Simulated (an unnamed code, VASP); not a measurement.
**CuO (Tenorite) in VASP and in the unnamed code**

```
Cu O
1.0
     2.32891   -1.70190    0.00000
     2.32891    1.70190    0.00000
    -0.85478    0.00000    5.02548
Cu O
2 2
Direct
  0.49680 0.00320 0.50000
  0.00320 0.49680 0.00000
  0.40560 0.57140 0.75370
  0.57140 0.40560 0.25370
```

Change from the starting cell: volume scaled by 0.98.

Alike in both runs: task single point; functional PBEsol; k mesh 10 × 10 × 5; occupations fermi-dirac, width 0.05 eV; no spin polarisation.

|  | VASP | unnamed code |
| --- | --- | --- |
| version | VASP 6.6.1 | unnamed code |
| potentials or method | VASP PAW PBE potentials, release 64 (Cu, O) | unnamed-code PAW |
| plane-wave cutoff (eV) | 520 | 420 |
| valence electrons in the cell | 34 | 50 |

```csv
,VASP,unnamed code,unnamed code less VASP
gap on the k mesh at the Fermi level (eV),none,none,-
pressure (GPa),1.7,0.9,-0.71
largest component of the traceless stress (GPa),1.72,1.62,-0.094
rms of the force components (eV/Å),0.456,0.447,-0.0095
```

Atom by atom the forces differ by 0.023 eV/Å (rms over components). A gap of «none» marks a metal or a gap that the smearing closes. The functional is the same, so the differences come from potentials, cutoffs and numerics. The two sets of potentials don't hold the same shells in valence.

Caveats: the run has no spin polarisation; semilocal functionals often make such compounds metallic where correlation or magnetic order opens a gap, which also shifts bond lengths; the PAW data sets were made with another functional, which shifts forces and pressure a little (VASP); the pressure holds a Pulay correction of +0.8 GPa for the finite cutoff (unnamed code); the PAW data sets come from PBE, with cores solved anew for the run's functional, which leaves a small shift of forces and pressure (unnamed code).

Run times:

|  | VASP | unnamed code |
| --- | --- | --- |
| wall time | not given | 9.3 s |
| run on | 1 core | 1 thread |
| processor | Intel Xeon 6975P-C (Granite Rapids) | Intel Xeon at 2.3 GHz |
| launch command | `mpirun -np 1 vasp_std > vasp.out` | `dft run input.yaml --threads 1 --pin off --max-ram 3584MiB --backend cpu --events-out ev --progress --plain --runs-dir out` |

Each run was timed once on a host shared with other jobs, which can slow it. A time includes anything else that the run computed. The unnamed code was a development build. These times show the scale of the cost.
